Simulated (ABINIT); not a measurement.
# NaCl (Fm-3m) in ABINIT: a series of runs

One crystal, NaCl, is run at these levels: TB-mBJ, LDA, r2SCAN; tasks: band structure, equation of state.

Program: ABINIT 10.8.3 (patched build). These are calculated values, not measurements. Logs are shortened: lines on timing, memory, paths and dates and some standing lists are left out, and cuts for length are marked. The log counts tension as positive stress, the text compression.

## 1. The crystal as given

It takes space group Fm-3m (No. 225, cubic). Conventional cell: a = 5.588 Å, b = 5.588 Å, c = 5.588 Å, α = 90.00°, β = 90.00°, γ = 90.00°. Around Cl (site symmetry m-3m) lie 6 Na at 2.79 Å. Na (site symmetry m-3m) is surrounded by 6 Cl at 2.79 Å.

The cell is a database's computed one.

## 2. Band structure, TB-mBJ

run.abi reads:

```
# Datasets: ground state, then fixed potential
ndtset 2

# Pseudopotentials
pp_dirpath "./"
pseudos "Cl.LDA_PW-JTH.xml, Na.LDA_PW-JTH.xml"

# Structure
acell 3.9514020966 3.9514020966 3.9514020966 Angstrom
rprim
     0.0000000000     0.7071067812     0.7071067812
     0.7071067812     0.0000000000     0.7071067812
     0.7071067812     0.7071067812     0.0000000000
ntypat 2
znucl 17 11
natom 2
typat 1 2
xred
     0.5000000000     0.5000000000     0.5000000000
     0.0000000000     0.0000000000     0.0000000000

# Plane-wave basis
ecut 1306.146540 eV
pawecutdg 72.0

# Exchange and correlation
ixc -208012
usekden 1
pawxcdev 0

# Bands and occupations
occopt 3
tsmear 0.05 eV

# SCF cycle
nstep 100
diemix 0.3
optforces 0
optstress 0

# Output
iomode 3
prtwf 0
prteig 0
prtebands 0
enunit 1
prtden1 1
prtkden1 1
prtvha1 1
prtvclmb1 1
prtpot1 1

# Dataset 1
kptopt1 1
ngkpt1 8 8 8
nshiftk1 1
shiftk1 0.0 0.0 0.0
nband1 12
tolvrs1 1.0e-7

# Dataset 2: bands along G-X-W-K-G-L-U-W-L-K
iscf2 -2
getden2 1
getkden2 1
nband2 18
nbdbuf2 4
tolwfr2 1.0e-11
kptopt2 -9
ndivsm2 5
prteig2 1
prtvol2 -3
kptbounds2
     0.0000000000     0.0000000000     0.0000000000
     0.5000000000     0.0000000000     0.5000000000
     0.5000000000     0.2500000000     0.7500000000
     0.3750000000     0.3750000000     0.7500000000
     0.0000000000     0.0000000000     0.0000000000
     0.5000000000     0.5000000000     0.5000000000
     0.6250000000     0.2500000000     0.6250000000
     0.5000000000     0.2500000000     0.7500000000
     0.5000000000     0.5000000000     0.5000000000
     0.3750000000     0.3750000000     0.7500000000
```

Potentials or basis: JTH PAW LDA v2.0.

The run is started by

```sh
$ mpirun --bind-to none -np 4 abinit run.abi > log 2>&1
```

run.abo:

```text
.Version 10.8.3 of ABINIT
 DATASET    1 : space group Fm -3 m (#225); Bravais cF (face-center cubic)
================================================================================
 Values of the parameters that define the memory need for DATASET  1.
     intxc =       0    ionmov =       0      iscf =       7    lmnmax =       8
     lnmax =       4     mgfft =      48  mpssoang =       2    mqgrid =    3001
     natom =       2  nloc_mem =       2    nspden =       1   nspinor =       1
    nsppol =       1      nsym =      48    n1xccc =       1    ntypat =       2
    occopt =       3   xclevel =       2
       mpw =        4713          nfft =      110592          nkpt =          29
Pmy_natom=         1
 PAW method is used; the additional fine FFT grid is defined by:
   mgfftf=        60    nfftf =    216000
================================================================================
================================================================================

 DATASET    2 : space group Fm -3 m (#225); Bravais cF (face-center cubic)
================================================================================
 Values of the parameters that define the memory need for DATASET  2.
     intxc =       0    ionmov =       0      iscf =      -2    lmnmax =       8
     lnmax =       4     mgfft =      48  mpssoang =       2    mqgrid =    3001
     natom =       2  nloc_mem =       2    nspden =       1   nspinor =       1
    nsppol =       1      nsym =      48    n1xccc =       1    ntypat =       2
    occopt =       3   xclevel =       2
       mpw =        4713          nfft =      110592          nkpt =          87
Pmy_natom=         1
 PAW method is used; the additional fine FFT grid is defined by:
   mgfftf=        60    nfftf =    216000
================================================================================
================================================================================

--------------------------------------------------------------------------------
------------- Echo of variables that govern the present computation ------------
--------------------------------------------------------------------------------
 -outvars: echo values of preprocessed input variables --------
            acell      7.4670677759E+00  7.4670677759E+00  7.4670677759E+00 Bohr
              amu      3.54527000E+01  2.29897680E+01
           diemix      3.00000000E-01
             ecut      4.80000000E+01 Hartree
           enunit           1
           getden1          0
           getden2          1
          getkden1          0
          getkden2          1
             iscf1          7
             iscf2         -2
              ixc     -208012
           jdtset        1    2
           kptopt1          1
           kptopt2         -9
         kptrlatt        8    0    0      0    8    0      0    0    8
          kptrlen1     5.97365422E+01
          kptrlen2     3.00000000E+01
            natom           2
            nband1         12
            nband2         18
           nbdbuf1          0
           nbdbuf2          4
           ndtset           2
           ndivsm1          0
           ndivsm2          5
            ngfft          48      48      48
          ngfftdg          60      60      60
             nkpt1         29
             nkpt2         87
            nstep         100
             nsym          48
           ntypat           2
           occopt           3
        optforces           0
        optstress           0
        pawecutdg      7.20000000E+01 Hartree
         pawxcdev           0
        prtebands           0
           prteig1          0
           prteig2          1
          prtkden           1
           prtpot1          1
           prtpot2          0
         prtvclmb1          1
         prtvclmb2          0
           prtvha1          1
           prtvha2          0
           prtvol1          0
[... 259 lines left out ...]
 Non-SCF case, kpt    1 (  0.00000  0.00000  0.00000), residuals and eigenvalues=
  3.24E-12  6.62E-12  1.59E-12  1.48E-12  2.48E-12  2.13E-12  5.29E-12  1.08E-12
  3.64E-12  5.47E-12  3.84E-12  7.31E-12  9.68E-12  1.65E-12  2.16E-12  5.72E-12
  2.78E-10  2.33E-09
 -1.8834E+00 -7.5424E-01 -7.5424E-01 -7.5424E-01 -4.7080E-01 -3.7049E-04
 -3.7049E-04 -3.7049E-04  3.1596E-01  4.6809E-01  4.6809E-01  4.6809E-01
  5.2599E-01  5.2599E-01  6.8197E-01  7.8308E-01  7.8308E-01  7.8308E-01
 Non-SCF case, kpt    2 (  0.03571  0.00000  0.03571), residuals and eigenvalues=
  1.91E-12  5.23E-12  5.87E-12  6.02E-12  1.60E-12  4.44E-12  9.32E-12  5.40E-12
  2.78E-12  7.47E-12  3.99E-12  3.07E-12  1.88E-12  8.83E-12  7.90E-12  7.18E-12
  3.36E-11  2.72E-11
[... 584 lines left out ...]
 Non-SCF case, kpt   86 (  0.38889  0.38889  0.72222), residuals and eigenvalues=
  7.93E-12  8.56E-12  4.60E-12  3.75E-12  7.41E-12  4.04E-12  6.43E-12  6.95E-12
  1.33E-12  7.04E-13  4.95E-12  3.34E-12  5.78E-12  2.58E-12  5.13E-09  2.38E-08
  5.64E-08  5.58E-05
 -1.8834E+00 -7.5473E-01 -7.5462E-01 -7.5438E-01 -4.5934E-01 -3.8166E-02
 -3.0958E-02 -1.3830E-02  3.9970E-01  4.3115E-01  4.7651E-01  5.2733E-01
  5.8468E-01  6.1087E-01  6.9427E-01  7.4924E-01  7.6713E-01  8.6243E-01
 Non-SCF case, kpt   87 (  0.37500  0.37500  0.75000), residuals and eigenvalues=
  9.97E-12  5.41E-12  6.17E-13  7.58E-13  6.09E-12  6.39E-12  3.19E-12  1.54E-12
  4.71E-12  3.47E-12  7.84E-12  8.27E-13  5.04E-12  6.29E-12  6.21E-09  1.04E-07
  2.22E-07  5.78E-05
 -1.8834E+00 -7.5468E-01 -7.5466E-01 -7.5439E-01 -4.5926E-01 -3.8732E-02
 -3.0246E-02 -1.4519E-02  3.9651E-01  4.2404E-01  4.8430E-01  5.3472E-01
  5.8895E-01  6.1305E-01  6.8992E-01  7.4542E-01  7.5510E-01  8.8132E-01

Result for kinetic energy density :

--------------------------------------------------------------------------------
 Total kinetic energy density [Ha/Bohr^3]
)     Maximum=    3.5267E+00  at reduced coord.    0.0000    0.0000    0.0000
)     Minimum=    6.5696E-04  at reduced coord.    0.2500    0.2500    0.2500
   Integrated=    1.5704E+01
--------------------------------------------------------------------------------

--- !ResultsGS
iteration_state: {dtset: 2, }
comment   : Summary of ground state results
lattice_vectors:
- [  0.0000000,   5.2800143,   5.2800143, ]
- [  5.2800143,   0.0000000,   5.2800143, ]
- [  5.2800143,   5.2800143,   0.0000000, ]
lattice_lengths: [   7.46707,    7.46707,    7.46707, ]
lattice_angles: [ 60.000,  60.000,  60.000, ] # degrees, (23, 13, 12)
lattice_volume:   2.9439829E+02
convergence: {deltae:  0.000E+00, res2:  0.000E+00, residm:  9.973E-12, diffor:  0.000E+00, }
etotal    :  -5.25596818E+01
entropy   :   0.00000000E+00
fermie    :   1.52712501E-01
cartesian_stress_tensor: null
pressure_GPa: null
xred      :
- [  5.0000E-01,   5.0000E-01,   5.0000E-01, Cl]
- [  0.0000E+00,   0.0000E+00,   0.0000E+00, Na]
cartesian_forces: null
force_length_stats: {min: null, max: null, mean: null, }
...

 Integrated electronic density in atomic spheres:
 ------------------------------------------------
 Atom  Sphere_radius  Integrated_density
    1        1.80365          4.52193670
    2        1.60199          7.67759979

================================================================================

 ----iterations are completed or convergence reached----

 Mean square residual over all n,k,spin=   44.310E-13; max=  99.731E-13
 reduced coordinates (array xred) for    2 atoms
       0.500000000000      0.500000000000      0.500000000000
       0.000000000000      0.000000000000      0.000000000000

 cartesian coordinates (angstrom) at end:
    1      2.79406321775376     2.79406321775376     2.79406321775376
    2      0.00000000000000     0.00000000000000     0.00000000000000
 length scales=  7.467067775912  7.467067775912  7.467067775912 bohr
              =  3.951402096600  3.951402096600  3.951402096600 angstroms
 Eigenvalues (   eV  ) for nkpt=  87  k points:
 kpt#   1, nband= 18, wtk=  1.00000, kpt=  0.0000  0.0000  0.0000 (reduced coord)
 -51.25046  -20.52385  -20.52385  -20.52385  -12.81106   -0.01008   -0.01008   -0.01008
   8.59765   12.73740   12.73740   12.73740   14.31284   14.31284   18.55738   21.30861
  21.30861   21.30861
 kpt#   2, nband= 18, wtk=  1.00000, kpt=  0.0357  0.0000  0.0357 (reduced coord)
 -51.25046  -20.52414  -20.52393  -20.52393  -12.80678   -0.03255   -0.01644   -0.01644
   8.64512   12.68636   12.76719   12.76719   14.26982   14.32740   18.65017   21.33762
  21.33762   21.33847
 kpt#   3, nband= 18, wtk=  1.00000, kpt=  0.0714  0.0000  0.0714 (reduced coord)
 -51.25043  -20.52498  -20.52414  -20.52414  -12.79419   -0.09735   -0.03507   -0.03507
   8.78412   12.54334   12.85595   12.85595   14.14541   14.37075   18.91810   21.42304
  21.42304   21.42969
 kpt#   4, nband= 18, wtk=  1.00000, kpt=  0.1071  0.0000  0.1071 (reduced coord)
 -51.25039  -20.52628  -20.52450  -20.52450  -12.77409   -0.19744   -0.06480   -0.06480
   9.00477   12.33270   13.00195   13.00195   13.95313   14.44187   19.33556   21.55907
  21.55908   21.58598
 kpt#   5, nband= 18, wtk=  1.00000, kpt=  0.1429  0.0000  0.1429 (reduced coord)
[... 317 lines left out ...]
  10.94485   12.00865   12.77259   13.78456   15.90557   16.83218   18.45479   20.99526
  21.24476   21.99675
 kpt#  85, nband= 18, wtk=  1.00000, kpt=  0.4028  0.4028  0.6944 (reduced coord)
 -51.24987  -20.53909  -20.53281  -20.52731  -12.50424   -1.08702   -0.77950   -0.35306
  10.94670   11.90431   12.78485   14.08052   15.87674   16.69190   18.72159   20.70251
  21.11895   22.74404
 kpt#  86, nband= 18, wtk=  1.00000, kpt=  0.3889  0.3889  0.7222 (reduced coord)
 -51.24985  -20.53729  -20.53435  -20.52773  -12.49935   -1.03855   -0.84242   -0.37633
  10.87633   11.73220   12.96657   14.34926   15.90995   16.62259   18.89203   20.38779
  20.87469   23.46793
 kpt#  87, nband= 18, wtk=  1.00000, kpt=  0.3750  0.3750  0.7500 (reduced coord)
 -51.24984  -20.53584  -20.53542  -20.52810  -12.49716   -1.05395   -0.82303   -0.39509
  10.78947   11.53874   13.17853   14.55060   16.02605   16.68204   18.77362   20.28383
  20.54729   23.98203

== END DATASET(S) ==============================================================
================================================================================

 -outvars: echo values of variables after computation  --------
            acell      7.4670677759E+00  7.4670677759E+00  7.4670677759E+00 Bohr
           etotal1    -5.2559681829E+01
            fcart1     9.9999999999E+99  9.9999999999E+99  9.9999999999E+99
                       9.9999999999E+99  9.9999999999E+99  9.9999999999E+99
            rprim      0.0000000000E+00  7.0710678120E-01  7.0710678120E-01
                       7.0710678120E-01  0.0000000000E+00  7.0710678120E-01
                       7.0710678120E-01  7.0710678120E-01  0.0000000000E+00
           strten1     9.9999999999E+99  9.9999999999E+99  9.9999999999E+99
                       9.9999999999E+99  9.9999999999E+99  9.9999999999E+99
           xangst      2.7940632178E+00  2.7940632178E+00  2.7940632178E+00
                       0.0000000000E+00  0.0000000000E+00  0.0000000000E+00
             xred      5.0000000000E-01  5.0000000000E-01  5.0000000000E-01
                       0.0000000000E+00  0.0000000000E+00  0.0000000000E+00
 Calculation completed.
```

Wall time 2.5 min (4 MPI ranks of AMD EPYC 9R45 (Zen 5), shared host); peak memory 0.8 GiB.

Results:

| Property | Result |
| --- | --- |
| Band gap on the k mesh | 8.61 eV, direct |
| Band gap along the path | 8.61 eV, direct |
| Valence electrons inside the program's atomic spheres | Cl 4.52; Na 7.68 |

Levels at the corners of the path, in eV from the valence-band top:
| point | band 5 | band 6 | band 7 | band 8 | band 9 | band 10 | band 11 | band 12 |
| --- | --- | --- | --- | --- | --- | --- | --- | --- |
| Γ | -12.80 | 0.00 | 0.00 | 0.00 | 8.61 | 12.75 | 12.75 | 12.75 |
| X | -12.49 | -1.24 | -0.46 | -0.46 | 10.37 | 10.40 | 14.65 | 15.80 |
| W | -12.48 | -0.88 | -0.88 | -0.55 | 11.47 | 12.06 | 12.06 | 13.76 |
| K | -12.49 | -1.04 | -0.81 | -0.39 | 10.80 | 11.55 | 13.19 | 14.56 |
| Γ | -12.80 | 0.00 | 0.00 | 0.00 | 8.61 | 12.75 | 12.75 | 12.75 |
| L | -12.53 | -1.40 | -0.21 | -0.21 | 10.06 | 12.75 | 12.75 | 14.06 |
| U | -12.49 | -1.04 | -0.81 | -0.39 | 10.80 | 11.55 | 13.19 | 14.56 |
| W | -12.48 | -0.88 | -0.88 | -0.55 | 11.47 | 12.06 | 12.06 | 13.76 |
| L | -12.53 | -1.40 | -0.21 | -0.21 | 10.06 | 12.75 | 12.75 | 14.06 |
| K | -12.49 | -1.04 | -0.81 | -0.39 | 10.80 | 11.55 | 13.19 | 14.56 |

Caveat: the constant c of TB-mBJ comes from the pseudo density here, which moves gaps by up to 0.3 eV between sets of potentials; the PAW data sets were made with another functional, which shifts forces and pressure a little.

## 3. Equation of state, LDA

run.abi reads:

```
# Datasets: one volume each
ndtset 7
scalecart1 3*0.9795861087
scalecart2 3*0.9864848297
scalecart3 3*0.9932883884
scalecart4 3*1.0000000000
scalecart5 3*1.0066227096
scalecart6 3*1.0131594038
scalecart7 3*1.0196128224

# Pseudopotentials
pp_dirpath "./"
pseudos "Cl.LDA_PW-JTH.xml, Na.LDA_PW-JTH.xml"

# Structure
acell 3.9514020966 3.9514020966 3.9514020966 Angstrom
rprim
     0.0000000000     0.7071067812     0.7071067812
     0.7071067812     0.0000000000     0.7071067812
     0.7071067812     0.7071067812     0.0000000000
ntypat 2
znucl 17 11
natom 2
typat 1 2
xred
     0.5000000000     0.5000000000     0.5000000000
     0.0000000000     0.0000000000     0.0000000000

# Plane-wave basis
ecut 1088.455450 eV
pawecutdg 62.0

# k points
kptopt 1
ngkpt 8 8 8
nshiftk 1
shiftk 0.0 0.0 0.0

# Exchange and correlation
ixc 7

# Bands and occupations
nband 12
occopt 3
tsmear 0.05 eV

# SCF cycle
nstep 100
tolvrs 1.0e-9

# Output
iomode 3
prtwf 0
prtden 0
prteig 0
prtebands 0
enunit 1
```

Potentials or basis: JTH PAW LDA v2.0.

The run is started by

```sh
$ mpirun --bind-to none -np 4 abinit run.abi > log 2>&1
```

It took 45 s on 4 MPI ranks of AMD EPYC 9R45 (Zen 5), shared host; peak memory 0.56 GiB.

Results (log left out):

| Property | Result |
| --- | --- |
| Equilibrium volume | 20.53 Å³/atom (rough: see the caveat) |
| Bulk modulus | 32 GPa (rough) |

Energy against volume, from the lowest point:
| volume (Å³/atom) | energy (meV/atom) |
| --- | --- |
| 20.504 | 0.00 |
| 20.940 | 0.77 |
| 21.376 | 3.15 |
| 21.813 | 6.97 |
| 22.249 | 11.99 |
| 22.685 | 18.09 |
| 23.121 | 25.14 |

Caveat: pressures at fixed basis lie under the slope of the energies; the minimum lies near or beyond the end of the volumes run.

## 4. Equation of state, r2SCAN

run.abi: that of step 3 with these lines changed.

```diff
@@ -12,3 +12,3 @@
 pp_dirpath "./"
-pseudos "Cl.LDA_PW-JTH.xml, Na.LDA_PW-JTH.xml"
+pseudos "Cl.GGA_PBE-JTH.xml, Na.GGA_PBE-JTH.xml"
 
@@ -29,4 +29,4 @@
 # Plane-wave basis
-ecut 1088.455450 eV
-pawecutdg 62.0
+ecut 1306.146540 eV
+pawecutdg 72.0
 
@@ -39,3 +39,5 @@
 # Exchange and correlation
-ixc 7
+ixc -497498
+usekden 1
+pawxcdev 0
 
@@ -48,3 +50,3 @@
 nstep 100
-tolvrs 1.0e-9
+tolvrs 1.0e-7
```

Potentials or basis: JTH PAW PBE v2.0.

The run is started by

```sh
$ mpirun --bind-to none -np 4 abinit run.abi > log 2>&1
```

Wall time 3 min (4 MPI ranks of AMD EPYC 9R45 (Zen 5), shared host); peak memory 0.96 GiB.

Results (log left out):

```
Equilibrium volume                      : 22.16 Å³/atom
Bulk modulus                            : 27 GPa
Pressure derivative of the bulk modulus : 5.8
```

Energy against volume, from the lowest point:
```csv
volume (Å³/atom),energy (meV/atom)
20.504,12.44
20.940,6.41
21.376,2.50
21.813,0.47
22.249,0.00
22.685,1.01
23.121,3.22
```

Caveat: pressures at fixed basis lie under the slope of the energies; the PAW data sets were made with another functional, which shifts forces and pressure a little.

## 5. For comparison

An earlier run on the cell as given: functional PBEsol; potentials or basis PseudoDojo NC SR PBEsol v0.4.1 standard; cutoff 1197 eV; k mesh 8 × 8 × 8; occupations fermi-dirac, width 0.05 eV; no spin polarisation.

* Pressure: 0.2 GPa
* Band gap on the k mesh: 5.04 eV, direct
* Valence electrons inside the program's atomic spheres: Cl 5.09; Na 7.94

## 6. Overview

| task | level | potentials or basis | cutoff (eV) | fine-grid cutoff | gap on the mesh (eV) |
| --- | --- | --- | --- | --- | --- |
| band structure | TB-mBJ | JTH PAW LDA v2.0 | 1306 | 1959.22 eV | 8.61 |
| equation of state | LDA | JTH PAW LDA v2.0 | 1088 | 1687.11 eV | - |
| equation of state | r2SCAN | JTH PAW PBE v2.0 | 1306 | 1959.22 eV | - |
| single point | PBEsol | PseudoDojo NC SR PBEsol v0.4.1 standard | 1197 | - | 5.04 |

Alike in all rows: no spin polarisation; cell as given; k mesh 8 × 8 × 8; smearing fermi-dirac 0.05 eV.

Caveats: the PAW data sets were made with another functional, which shifts forces and pressure a little (some runs); pressures at fixed basis lie under the slope of the energies (some runs); the constant c of TB-mBJ comes from the pseudo density here, which moves gaps by up to 0.3 eV between sets of potentials (some runs); the minimum lies near or beyond the end of the volumes run (some runs).

Total energies depend on the potentials used, so only differences within one code and one set of settings carry meaning.
